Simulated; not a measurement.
**A run on Ca2TiSi2SnO10**

```yaml
crystal:
  lattice:
    - [5.564105, 0.0, 0.0]
    - [-1.50381, 5.363121, 0.0]
    - [-1.775494, -2.323261, 6.604485]
  atoms:
    - { symbol: Ca, position: [0.172825, 0.837957, 0.755256] }
    - { symbol: Ca, position: [0.827175, 0.162043, 0.244744] }
    - { symbol: Ti, position: [0.5, 0.5, 0.0] }
    - { symbol: Si, position: [0.176144, 0.814519, 0.246484] }
    - { symbol: Si, position: [0.823856, 0.185481, 0.753516] }
    - { symbol: Sn, position: [0.5, 0.5, 0.5] }
    - { symbol: O, position: [0.23781, 0.10916, 0.406558] }
    - { symbol: O, position: [0.121437, 0.251352, 0.912845] }
    - { symbol: O, position: [0.76219, 0.89084, 0.593442] }
    - { symbol: O, position: [0.878563, 0.748648, 0.087155] }
    - { symbol: O, position: [0.577254, 0.421714, 0.240852] }
    - { symbol: O, position: [0.422746, 0.578286, 0.759148] }
    - { symbol: O, position: [0.610389, 0.189354, 0.878286] }
    - { symbol: O, position: [0.173456, 0.607172, 0.376747] }
    - { symbol: O, position: [0.389611, 0.810646, 0.121714] }
    - { symbol: O, position: [0.826544, 0.392828, 0.623253] }
kpoints:
  mp_grid: { grid: [5, 5, 4] }
scf:
  max_iter: 100
hamiltonian:
  xc: pbe
  pseudopotentials: { kind: paw }
output:
  forces: true
  stress: true
  populations: true
  efg:
    quadrupole_moments_barn: { Ca: -0.0408, Ti: 0.247, Sn: -0.132, O: -0.02558 }
    contact_densities: true
```

The quadrupole moment typed for Sn is that of the 23.9 keV Mössbauer state of ¹¹⁹Sn; the ground state has I = 1/2 and no quadrupole moment.

```sh
dft run input.yaml --threads 1 --pin off --max-ram 2560MiB --backend cpu --events-out ev --progress --plain --runs-dir out
```

(1) What happens when this input is run?

Answers

(1) The program refused the input. The input holds no occupation method. The program says:

```
Error: YAML parse error: `scf.occupations.method` is required: fixed only where the cell keeps a band gap throughout the run, explicit beside scf.occupations.values (under evaluate: without them), else a smearing such as fermi_dirac (scf.occupations.width is optional; its entry in the input reference gives the default)
```

Against a sound input the change was `scf.occupations`: {method: fermi_dirac, width: 0.02} → not typed; `scf.max_iter`: not typed → 100.

With the sound settings the run converges and gives V_zz (10²¹ V/m²) Ca 5.46 (η 0.73), Ti -10.15 (η 0.31), Si -0.80 (η 0.74), Sn -14.06 (η 0.14), O7 7.59 (η 0.30), O8 5.64 (η 0.31), among others; a site carries the number of its first atom in the input. Without spin–orbit coupling (the program notes it for Sn) the gradients can shift by some per cent, and by up to a factor of two, as the program warns.
